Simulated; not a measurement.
Input and command of a plane-wave DFT calculation:

```yaml
crystal:
  lattice:
    - [4.0131019584, 0.0, 0.0]
    - [-2.0065509792, 3.475448244, 0.0]
    - [0.0, 0.0, 4.8875588433]
  atoms:
    - { symbol: Al, position: [0.0, 0.0, 0.0] }
    - { symbol: Al, position: [0.3333333333, 0.6666666667, 0.3521831362] }
    - { symbol: Al, position: [0.6666666667, 0.3333333333, 0.6478168638] }
    - { symbol: Cu, position: [0.3333333333, 0.6666666667, 0.8412584818] }
    - { symbol: Cu, position: [0.6666666667, 0.3333333333, 0.1587415182] }
basis:
  ecutwfc: 420
kpoints:
  mp_grid: { grid: [12, 12, 8] }
hamiltonian:
  xc: pbe
scf:
  occupations: { method: gaussian, width: 0.1 }
output:
  forces: true
  stress: true
  eigenvalues: true
relax:
  adjacent_minimum: "off"
  f_tol: 0.01
  max_steps: 30
  cell: { stress_tol: 0.1, fix: [volume] }
```

```bash
dft run input.yaml --threads 1 --pin off --max-ram 2560MiB --backend cpu --events-out ev --progress --plain --runs-dir out
```

Processor: Intel(R) Xeon(R) 6975P-C (Granite Rapids), 1 thread, on a host shared with other jobs.

Task: How long does it run, and how much memory does it take?

Result: About 30 s on 1 thread of Intel(R) Xeon(R) 6975P-C (Granite Rapids), with other jobs on the host, peak memory 0.53 GiB. It solves 29 bands at 131 k points (the mesh reduced by the symmetry that the task leaves, which can be less than the crystal's) with about 1361 plane waves, in 28 SCF iterations over 4 ionic steps.
